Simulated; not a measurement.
## K3LuSi2O7 — ³⁹K nuclear quadrupole resonance

Cell: a structure deposited in the COD whose atoms were relaxed with PBE, the cell held.

Space group P6_3/mmc (No. 194); a = 5.7116, c = 13.8883 Å, γ = 120.00°.

```
site  Wyckoff  site symmetry       x       y       z
  K1       2b           -6m2  0.0000  0.0000  0.2500
  K3       4f            3m.  0.3333  0.6667  0.0926
  Lu       2a           -3m.  0.0000  0.0000  0.0000
  Si       4f            3m.  0.6667  0.3333  0.1313
 O13      12k            .m.  0.3539  0.1769  0.0955
 O25       2d           -6m2  0.6667  0.3333  0.2500
```

One atom of each set is listed.

Level of theory: DFT, PBE, plane waves and PAW, scalar-relativistic, 420 eV cutoff, Γ-centred 4×4×2 k-points, Fermi–Dirac smearing 0.02 eV.

³⁹K: I = 3/2, Q = 60.30 mb (year-2017 value). Static lattice, zero field.

Question: Predict the zero-field ³⁹K lines of each site.

Answer: For I = 3/2 there is one line, ν = (|C_Q|/2)(1 + η²/3)^½.

| site | atoms | V_zz (10²¹ V/m²) | C_Q (MHz) | η | line frequencies (MHz) |
| --- | --- | --- | --- | --- | --- |
| K1 | 2 | -3.95 | -5.76 | 0.00 | 2.88 |
| K3 | 4 | 4.17 | 6.07 | 0.00 | 3.04 |

Question: And for 41K (I = 3/2, Q = 73.40 mb) on K3?

Answer: C_Q scales with Q to 7.39 MHz, with lines at 3.70 MHz.

An axis of threefold or higher order runs through K1 and K3, so V_zz lies along it and η is zero.

At this cell the principal stresses reach 5 GPa in size with PBE, which can matter for small gradients.

The relaxation (6 steps) took 2.5 min of wall time (2.5 min of CPU time) and 0.85 GiB at its peak, on 1 thread of Arm Neoverse V1 (aarch64; 8 cores open to the job, memory cap 3.0 GiB, no GPU), a shared host with a load of 0.3 a core.
